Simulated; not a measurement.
## Straining HfBe₂

These are results of an electronic-structure code, DFT PBE, scalar-relativistic, plane waves, PAW, not measurements. Settings: 420 eV cutoff, 15×15×14 k-mesh, Gaussian smearing of 0.10 eV, no spin polarisation.

Reference structure (relaxed):

```yaml
crystal:
  lattice:
    - [3.77649, 0.00000, 0.00000]
    - [-1.88824, 3.27053, 0.00000]
    - [0.00000, 0.00000, 3.18825]
  atoms:
    - { symbol: Hf, position: [0.00000, 0.00000, 0.00000] }
    - { symbol: Be, position: [0.33333, 0.66667, 0.50000] }
    - { symbol: Be, position: [0.66667, 0.33333, 0.50000] }
```

Deformation: all cell vectors scaled alike, the atoms relaxed, all within the symmetry that the strain leaves. Energies are extrapolated to zero smearing. On this cell's mesh the reference holds a stress of up to 0.22 GPa.

Spin–orbit coupling is left out, which can shift energies with elements as heavy as these.

```csv
strain (%),ΔE (meV/atom),a (Å),b (Å),c (Å)
-6.0,197.3,3.550,3.550,2.997
-4.0,82.6,3.625,3.625,3.061
-2.0,19.4,3.701,3.701,3.124
+0.0,0.0,3.776,3.776,3.188
+2.0,17.9,3.852,3.852,3.252
+4.0,67.6,3.928,3.928,3.316
+6.0,144.0,4.003,4.003,3.380
```

(1) What stiffness (1/V) d²E/dε² at zero strain does a cubic fit over all points give?

Answers

(1) A cubic fit gives (1/V) d²E/dε² = 1158 GPa at zero strain (nine times the bulk modulus at fixed shape).

Timing: 7 of the runs behind this (PBE single point; inputs of 3 atoms) needed 6.2 to 7.9 s of wall time each (median 6.8 s), on one thread (processor not recorded). The program was a development build.
